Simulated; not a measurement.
**Gap bowing between SnO₂ and SiO₂**

Plane-wave DFT, PBE, scalar-relativistic PAW potentials, cutoff 420 eV, no spin-orbit coupling; no spin polarisation. Si takes a share x of the Sn sites in ordered cells of 12 atoms, both ends in space group P4_2/mnm (not the usual structure of SiO₂); cell and atoms relaxed, the order of lowest energy found at each x, Kohn–Sham gaps over the whole zone.

| x | space group | V (Å³/atom) | gap (eV) |
| --- | --- | --- | --- |
| 0.000 | P4_2/mnm | 12.576 | 0.681 |
| 0.250 | Immm | 11.397 | 1.194 |
| 0.500 | I4_1md | 10.335 | 2.160 |
| 0.750 | Immm | ? | ? |
| 1.000 | P4_2/mnm | 8.045 | 5.040 |

Question: Fit the bowing parameter and predict the missing row.

Answer: With E_g(x) = (1 − x)E_A + xE_B − b x(1 − x), the given alloys yield b = 3.08 eV at x = 0.250, 2.80 eV at x = 0.500; least squares gives b = 2.90 eV. At x = 0.750 the line stands at 3.950 eV and the fit at 3.406 eV; the run gave 3.286 eV. The miss is 120 meV: this row alone gives b = 3.54 eV, so one b doesn't serve. Each small cell has its own order, and the band or valley that sets the gap can change along the series. Another order at x = 0.500 has a gap of 1.831 eV against 2.160 eV, so the order alone moves the gap by 0.33 eV. A linear mix of volumes gives 9.178 Å³/atom against 9.166 (-0.1 %). Mixing costs up to 0.38 eV per mixed site in these cells, above the k_BT ln 2 of random mixing (0.08 eV at 1300 K), so such alloys tend to separate in equilibrium.

Cost: about 13 core-minutes for the runs cited, on Intel Xeon Processor @ 2.70GHz (shared hosts).